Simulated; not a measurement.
In2Au:

```
Au In
1.0
     0.00000    3.25100    3.25100
     3.25100    0.00000    3.25100
     3.25100    3.25100    0.00000
Au In
1 2
Direct
  0.00000 0.00000 0.00000
  0.75000 0.75000 0.75000
  0.25000 0.25000 0.25000
```

Base run:

```yaml
Program: an electronic-structure code
Functional: LDA
Potentials_or_basis: built-in PAW
Cutoff: "420 eV (not typed: the program's choice for these potentials)"
k_mesh: 7 × 7 × 7
Occupations: fermi-dirac, width 0.05 eV
Spin: no spin polarisation
```

Its results: band gap on the k mesh none (metal or under the smearing width); pressure -0.8 GPa.

Task: The run is repeated on the same cell with these changes: functional from LDA to PBE; occupations from fermi-dirac, width 0.05 eV to gaussian, width 0.011 eV. What comes out?

Result: Band gap on the k mesh none (metal or under the smearing width); pressure 5.6 GPa.

Caveats: spin-orbit coupling is left out, which moves the levels of the heavy elements (some runs); the PAW data sets come from PBE, with cores solved anew for the run's functional, which leaves a small shift of forces and pressure (some runs).

Wall-clock times with 3 atoms in the input: PBE single point, 1.8 s; LDA band structure, 4.5 s. They ran on 2 threads of Arm Neoverse V1. Each time covers all that its run computed. The hosts were shared, and the program was a development build.
